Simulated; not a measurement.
# Gd4In4Ni16C with basis.ecutwfc changed

Computed with a plane-wave PAW code (scalar-relativistic, PAW set soft_2): PBEsol, collinear spin, 420 eV cutoff, k-mesh 3×3×3. These are the settings of the reference run.

Cell:

```
cell
1.0
     6.9647    0.0000    0.0000
     0.0000   -6.9647    0.0000
     0.0000    0.0000   -6.9647
Gd In Ni C
4 4 16 1
Direct
  0.5027 0.9771 0.5108
  0.9756 0.5041 0.5108
  0.0159 0.0174 0.0241
  0.5027 0.5042 0.9837
  0.7843 0.7857 0.7924
  0.2465 0.2480 0.7430
  0.2465 0.7363 0.2547
  0.7348 0.2480 0.2547
  0.6219 0.8776 0.1284
  0.1241 0.3797 0.1322
  0.1203 0.8776 0.6300
  0.6191 0.3480 0.6272
  0.6220 0.1217 0.8842
  0.1203 0.6235 0.8842
  0.1242 0.1257 0.3864
  0.6192 0.6207 0.3549
  0.3783 0.1256 0.1322
  0.8761 0.6234 0.1284
  0.8761 0.1217 0.6301
  0.3466 0.6206 0.6272
  0.3680 0.8783 0.8850
  0.8769 0.3695 0.8850
  0.8769 0.8784 0.3761
  0.3684 0.3699 0.3764
  0.6038 0.6052 0.6121
```

The reference run of this cell is solved again as a single point with these keys changed:

| key | reference run | changed run |
| --- | --- | --- |
| basis.ecutwfc | 420 | 18.4 Ry |

Problem. Does this change matter?

Solution. 

| quantity | reference run | changed run |
| --- | --- | --- |
| energy, changed less reference (meV an atom) | 0 | 2077.8 |
| largest force (eV/Å) | 0.01 | 0.36 |
| gap on the mesh (eV) | 0.00 | 0.00 |
| moment of the cell (μB) | 27.97 | 27.94 |

The energy moves by 2078 meV an atom (51.94 eV for the cell). It took 30 iterations.

Caveats: the reference run: Gd without a U keeps its half-filled shell, but its 4f levels lie too near the Fermi level; the reference run: open f or d shells may hold a state above the lowest; a single point, atoms not relaxed again; the changed cutoff lies under the advised one, so the shift is an error of the basis.

Cost: 4 timed runs behind this (inputs of 6 to 25 atoms) took 9.2 s to 4.5 min of wall time each, on 8 threads of AMD EPYC 9R45 (Zen 5). For example: PBEsol cell relaxation (6 atoms), 9.2 s; PBEsol single point (24 atoms), 9.8 s; PBEsol relaxation (25 atoms), 4.5 min. Launch command: `dft run input.yaml --threads 8 --pin off --max-ram 14336MiB --backend cpu --events-out ev --progress --plain --runs-dir out`. The times give a sense of scale, and aren't a controlled comparison. The hosts were shared, so the times are rough. The program was a development build.
